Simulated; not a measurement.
Trial inputs on Cr₂C

The reference input for the program (plane-wave DFT with PAW):

```yaml
crystal:
  lattice:
    - [2.815536182, 0.0, 0.0]
    - [-1.407768091, 2.4383258589, 0.0]
    - [0.0, 0.0, 4.23091597]
  atoms:
    - { symbol: Cr, position: [0.66666667, 0.33333333, 0.2467073], spin: 3.0 }
    - { symbol: Cr, position: [0.33333333, 0.66666667, 0.7532927], spin: 3.0 }
    - { symbol: C, position: [0.0, 0.0, 0.5] }
basis:
  ecutwfc: 420
kpoints:
  mp_grid: { grid: [6, 6, 4] }
hamiltonian:
  xc: pbe
scf:
  occupations: { method: gaussian, width: 0.1 }
  lower_state_search: "off"
output:
  forces: true
  stress: true
  eigenvalues: true
  populations: true
magnetization:
  spin_polarized: true
```

Command:

```bash
dft run input.yaml --threads 1 --pin off --max-ram 1331MiB --backend cpu --events-out ev --progress --plain --runs-dir out
```

The run converges in 17 SCF iterations on 24 irreducible k-points: pressure 3.65 GPa, largest force 0.147 eV/Å, no gap, cell moment 0.00 μB. It warns that the starting moments were lost.

The inputs are trials, many of them unsound on purpose. Their numbers show the effect of the settings and aren't properties of the material. Each trial's input is given as a difference from the reference's; energies are extrapolated to zero smearing where there is one, and pressure is positive in compression. Charged cells sit in a uniform background, and their pressures hang on that convention.

Trial 1 (volume scaled):

```diff
 crystal:
   lattice:
-    - [2.815536182, 0.0, 0.0]
-    - [-1.407768091, 2.4383258589, 0.0]
-    - [0.0, 0.0, 4.23091597]
+    - [2.8797560896, 0.0, 0.0]
+    - [-1.4398780448, 2.4939419303, 0.0]
+    - [0.0, 0.0, 4.3274194476]
   atoms:
-    - { symbol: Cr, position: [0.66666667, 0.33333333, 0.2467073], spin: 3.0 }
-    - { symbol: Cr, position: [0.33333333, 0.66666667, 0.7532927], spin: 3.0 }
+    - { symbol: Cr, position: [0.6666666667, 0.3333333333, 0.2467073] }
+    - { symbol: Cr, position: [0.3333333333, 0.6666666667, 0.7532927] }
 basis:
+  ecutrho_ratio: 8
 kpoints:
-  mp_grid: { grid: [6, 6, 4] }
+  mp_grid: { grid: [3, 3, 1] }
 hamiltonian:
-  xc: pbe
+  xc: rpbe
 scf:
-  occupations: { method: gaussian, width: 0.1 }
-  lower_state_search: "off"
+  occupations: { method: methfessel_paxton, width: 0.026 }
+  n_extra_bands: 8
 output:
-  populations: true
-magnetization:
-  spin_polarized: true
```

The run converges in 6 SCF iterations on 3 irreducible k-points: pressure -11.53 GPa, largest force 2.177 eV/Å, no gap. Forces of RPBE on these PAW sets can be off by 10 %.

Trial 2 (origin moved):

```diff
 crystal:
   atoms:
-    - { symbol: Cr, position: [0.66666667, 0.33333333, 0.2467073], spin: 3.0 }
-    - { symbol: Cr, position: [0.33333333, 0.66666667, 0.7532927], spin: 3.0 }
-    - { symbol: C, position: [0.0, 0.0, 0.5] }
+    - { symbol: Cr, position: [1.5146666667, 0.6763333333, 0.2847073] }
+    - { symbol: Cr, position: [1.1813333333, 1.0096666667, 0.7912927] }
+    - { symbol: C, position: [0.848, 0.343, 0.538] }
+total_charge: 1
 kpoints:
-  mp_grid: { grid: [6, 6, 4] }
+  mp_grid: { grid: [5, 1, 1] }
 hamiltonian:
-  xc: pbe
+  xc: revpbe
 scf:
-  lower_state_search: "off"
 output:
-  populations: true
+  efg: {}
-magnetization:
-  spin_polarized: true
```

The run converges in 10 SCF iterations on 3 irreducible k-points: pressure 49.39 GPa (with the neutralising background of the charged cell), largest force 3.132 eV/Å, no gap. It warns that the mesh lowers the symmetry. Forces of revPBE on these PAW sets can be off by 10 %.

Trial 3:

```diff
 crystal:
   atoms:
-    - { symbol: Cr, position: [0.66666667, 0.33333333, 0.2467073], spin: 3.0 }
-    - { symbol: Cr, position: [0.33333333, 0.66666667, 0.7532927], spin: 3.0 }
+    - { symbol: Cr, position: [0.6666666667, 0.3333333333, 0.2467073] }
+    - { symbol: Cr, position: [0.3333333333, 0.6666666667, 0.7532927] }
 hamiltonian:
-  xc: pbe
+  xc: pw92
+  dispersion: d4
 scf:
-  lower_state_search: "off"
 output:
-  populations: true
-magnetization:
-  spin_polarized: true
```

The run converges in 6 SCF iterations on 24 irreducible k-points: pressure -18.44 GPa, largest force 0.484 eV/Å, no gap. It warns that the dispersion damping is borrowed from another functional.

Trial 4 (volume scaled):

```diff
 crystal:
   lattice:
-    - [2.815536182, 0.0, 0.0]
-    - [-1.407768091, 2.4383258589, 0.0]
-    - [0.0, 0.0, 4.23091597]
+    - [2.8617007179, 0.0, 0.0]
+    - [-1.4308503589, 2.4783055197, 0.0]
+    - [0.0, 0.0, 4.3002875779]
   atoms:
-    - { symbol: Cr, position: [0.66666667, 0.33333333, 0.2467073], spin: 3.0 }
-    - { symbol: Cr, position: [0.33333333, 0.66666667, 0.7532927], spin: 3.0 }
+    - { symbol: Cr, position: [0.6666666667, 0.3333333333, 0.2467073] }
+    - { symbol: Cr, position: [0.3333333333, 0.6666666667, 0.7532927] }
 hamiltonian:
-  xc: pbe
+  xc: lda
 scf:
-  lower_state_search: "off"
 output:
-  populations: true
-magnetization:
-  spin_polarized: true
```

The run converges in 6 SCF iterations on 24 irreducible k-points: pressure -24.54 GPa, largest force 0.908 eV/Å, no gap.

Trial 5:

```diff
 crystal:
   atoms:
-    - { symbol: Cr, position: [0.66666667, 0.33333333, 0.2467073], spin: 3.0 }
-    - { symbol: Cr, position: [0.33333333, 0.66666667, 0.7532927], spin: 3.0 }
+    - { symbol: Cr, position: [0.6666666667, 0.3333333333, 0.2467073] }
+    - { symbol: Cr, position: [0.3333333333, 0.6666666667, 0.7532927] }
 kpoints:
-  mp_grid: { grid: [6, 6, 4] }
+  mp_grid: { grid: [3, 3, 1], shift: [0.25, 0.25, 0.25] }
 scf:
-  lower_state_search: "off"
 output:
-  populations: true
-magnetization:
-  spin_polarized: true
```

The run converges in 7 SCF iterations on 9 irreducible k-points: energy 14.3 meV per atom above the reference, pressure 3.82 GPa, largest force 0.289 eV/Å, no gap. It warns that the mesh lowers the symmetry.

Trial 6:

```diff
 crystal:
   atoms:
-    - { symbol: Cr, position: [0.66666667, 0.33333333, 0.2467073], spin: 3.0 }
-    - { symbol: Cr, position: [0.33333333, 0.66666667, 0.7532927], spin: 3.0 }
+    - { symbol: Cr, position: [0.6666666667, 0.3333333333, 0.2467073] }
+    - { symbol: Cr, position: [0.3333333333, 0.6666666667, 0.7532927] }
 kpoints:
-  mp_grid: { grid: [6, 6, 4] }
+  mp_grid: { grid: [3, 3, 1], shift: [0.53, 0.54, 0.32] }
 scf:
-  lower_state_search: "off"
+  mixing: { preconditioner: ldos }
+  initial_density: { chi_scale: 0, normalization: atom }
+  max_iter: 86
 output:
-  populations: true
-magnetization:
-  spin_polarized: true
```

The run converges in 9 SCF iterations on 9 irreducible k-points: energy 69.0 meV per atom above the reference, pressure 5.79 GPa, largest force 0.788 eV/Å, no gap. It warns that the mesh lowers the symmetry.

Trial 7:

```diff
 crystal:
   atoms:
-    - { symbol: Cr, position: [0.66666667, 0.33333333, 0.2467073], spin: 3.0 }
-    - { symbol: Cr, position: [0.33333333, 0.66666667, 0.7532927], spin: 3.0 }
+    - { symbol: Cr, position: [0.6666666667, 0.3333333333, 0.2467073] }
+    - { symbol: Cr, position: [0.3333333333, 0.6666666667, 0.7532927] }
 kpoints:
-  mp_grid: { grid: [6, 6, 4] }
+  mp_grid: { grid: [3, 3, 2], shift: [0.5, 0.5, 0] }
 hamiltonian:
+  hubbard: { sites: [{ species: Cr, l: d, u_eff: 0.72 }], projectors: atomic }
 scf:
-  lower_state_search: "off"
+  convergence: { dr2_threshold: "1e-2 eV" }
 output:
-  populations: true
-magnetization:
-  spin_polarized: true
```

The run converges in 6 SCF iterations on 8 irreducible k-points: pressure 0.73 GPa, largest force 0.344 eV/Å, no gap. It warns that the count of filled bands differs between k-points; that the SCF threshold is loose for the forces; that the SCF threshold is loose for the stress; that the mesh lowers the symmetry. Under a U the state reached may not be the lowest.

Trial 8:

```diff
 crystal:
   atoms:
-    - { symbol: Cr, position: [0.66666667, 0.33333333, 0.2467073], spin: 3.0 }
-    - { symbol: Cr, position: [0.33333333, 0.66666667, 0.7532927], spin: 3.0 }
+    - { symbol: Cr, position: [0.6666666667, 0.3333333333, 0.2467073] }
+    - { symbol: Cr, position: [0.3333333333, 0.6666666667, 0.7532927] }
+total_charge: -0.5
 scf:
-  lower_state_search: "off"
 output:
-  populations: true
-magnetization:
-  spin_polarized: true
```

The run converges in 8 SCF iterations on 24 irreducible k-points: pressure -10.57 GPa (with the neutralising background of the charged cell), largest force 0.132 eV/Å, no gap.

Trial 9:

```diff
 crystal:
   atoms:
-    - { symbol: Cr, position: [0.66666667, 0.33333333, 0.2467073], spin: 3.0 }
-    - { symbol: Cr, position: [0.33333333, 0.66666667, 0.7532927], spin: 3.0 }
+    - { symbol: Cr, position: [0.6666666667, 0.3333333333, 0.2467073] }
+    - { symbol: Cr, position: [0.3333333333, 0.6666666667, 0.7532927] }
 hamiltonian:
-  xc: pbe
+  xc: pbesol
 scf:
-  lower_state_search: "off"
 output:
-  populations: true
-magnetization:
-  spin_polarized: true
```

The run converges in 6 SCF iterations on 24 irreducible k-points: pressure -5.36 GPa, largest force 0.326 eV/Å, no gap.

Trial 10 (volume scaled):

```diff
 crystal:
   lattice:
-    - [2.815536182, 0.0, 0.0]
-    - [-1.407768091, 2.4383258589, 0.0]
-    - [0.0, 0.0, 4.23091597]
+    - [2.9919536507, 0.0, 0.0]
+    - [-1.4959768253, 2.5911078684, 0.0]
+    - [0.0, 0.0, 4.496019111]
   atoms:
-    - { symbol: Cr, position: [0.66666667, 0.33333333, 0.2467073], spin: 3.0 }
-    - { symbol: Cr, position: [0.33333333, 0.66666667, 0.7532927], spin: 3.0 }
+    - { symbol: Cr, position: [0.6666666667, 0.3333333333, 0.2467073] }
+    - { symbol: Cr, position: [0.3333333333, 0.6666666667, 0.7532927] }
 basis:
-  ecutwfc: 420
+  ecutwfc: "19 Ha"
 kpoints:
-  mp_grid: { grid: [6, 6, 4] }
+  mp_grid: { grid: [3, 3, 1] }
 scf:
-  lower_state_search: "off"
+  lower_state_search: standard
 output:
-  populations: true
+  dos: { projected: true }
-magnetization:
-  spin_polarized: true
```

The run converges in 6 SCF iterations on 3 irreducible k-points: energy 194 meV per atom above the reference, pressure -35.79 GPa, largest force 2.771 eV/Å, no gap.

Wall times with 3 atoms in the input: PBE+U single point, 2 s; RPBE single point, 2.6 s; PBEsol single point, 2.9 s; PBE single point (5 runs), 2.5 to 9.8 s each; LDA+D4 single point, 3.6 s; LDA single point, 3.7 s; revPBE single point, 5 s. They ran on one thread (processor not recorded). Each time covers all that its run computed. The program was a development build.
